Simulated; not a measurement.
Field gradients at the nuclei in Sr₂NbN₃

The cell is a computed structure from the Materials Project (it need not be an observed phase).

Space group C2/c (No. 15); a = 6.0554, b = 11.2616, c = 12.6111 Å, β = 92.68°.

```csv
site,Wyckoff,site symmetry,x,y,z
Sr1,8f,1,0.2714,0.8844,0.5774
Sr2,8f,1,0.7398,0.7981,0.3581
Nb,8f,1,0.7676,0.9986,0.1633
N13,4e,2,0.5000,0.9955,0.2500
N15,4e,2,0.5000,0.5903,0.2500
N17,8f,1,0.1626,0.8376,0.3759
N21,8f,1,0.7072,0.0934,0.0400
```

One atom of each set is listed; the run and its k-mesh use a cell of 24 atoms with edges of 6.39, 6.39, 12.61 Å.

Level of theory: DFT, r2SCAN, plane waves and PAW, scalar-relativistic, 500 eV cutoff, Γ-centred 5×5×3 k-points, Fermi–Dirac smearing 0.02 eV.

Conventions: |V_zz| ≥ |V_yy| ≥ |V_xx|, η = (V_xx − V_yy)/V_zz, C_Q = eQV_zz/h.

⁸⁷Sr: I = 9/2, Q = 305.0 mb; Nb-93: I = 9/2, Q = -320.0 mb; ¹⁴N: I = 1, Q = 20.44 mb. Q values from Pyykkö, Mol. Phys. 116, 1328 (2018).

```json
{"site": "Sr1", "atoms": "4", "first shell": "6 N at 2.59–2.86 Å", "V_xx, V_yy, V_zz (10²¹ V/m²)": "0.028, 4.41, -4.44", "η": "0.99", "C_Q (MHz)": "-32.7"}
{"site": "Sr2", "atoms": "4", "first shell": "6 N at 2.60–3.07 Å", "V_xx, V_yy, V_zz (10²¹ V/m²)": "0.66, 2.33, -2.99", "η": "0.56", "C_Q (MHz)": "-22.1"}
{"site": "Nb", "atoms": "4", "first shell": "4 N at 1.91–2.02 Å", "V_xx, V_yy, V_zz (10²¹ V/m²)": "1.41, 4.06, -5.47", "η": "0.48", "C_Q (MHz)": "42.3"}
{"site": "N13", "atoms": "2", "first shell": "2 Nb at 2.00 Å, angle 178°; also 4 Sr at 2.86–2.95 Å", "V_xx, V_yy, V_zz (10²¹ V/m²)": "0.30, 1.58, -1.88", "η": "0.69", "C_Q (MHz)": "-0.928"}
{"site": "N15", "atoms": "2", "first shell": "2 Nb at 2.02 Å, angle 119°; also 4 Sr at 2.80–3.04 Å", "V_xx, V_yy, V_zz (10²¹ V/m²)": "0.77, 1.63, -2.40", "η": "0.36", "C_Q (MHz)": "-1.19"}
{"site": "N17", "atoms": "4", "first shell": "1 Nb at 1.93 Å; also 4 Sr at 2.59–3.07 Å", "V_xx, V_yy, V_zz (10²¹ V/m²)": "0.20, 2.45, -2.65", "η": "0.85", "C_Q (MHz)": "-1.31"}
{"site": "N21", "atoms": "4", "first shell": "1 Nb at 1.91 Å; also 4 Sr at 2.62–2.79 Å", "V_xx, V_yy, V_zz (10²¹ V/m²)": "0.027, 2.37, -2.40", "η": "0.98", "C_Q (MHz)": "-1.19"}
```

At N13 V_zz points along the line of its two bonds (within 8°). At N15 V_zz runs parallel to the line that joins its two neighbours (within 9°).

The largest force is 0.6 eV/Å, so the atoms aren't at the calculated equilibrium and relaxing them would move these values. Without spin–orbit coupling (the program notes it for Nb and Sr) the gradients can shift by some per cent, and by up to a factor of two, as the program warns. Where η is near 1 the sign of V_zz means little.

Run time: a run of the calculation behind this (24 atoms in its input) took 2.6 min on one thread of Intel Xeon Platinum 8375C (Ice Lake), with a peak memory of 2.1 GiB. The command was `dft run input.yaml --threads 1 --pin off --max-ram 2560MiB --backend cpu --events-out ev --progress --plain --runs-dir out`. The host was shared, so the time is rough. The program was a development build.
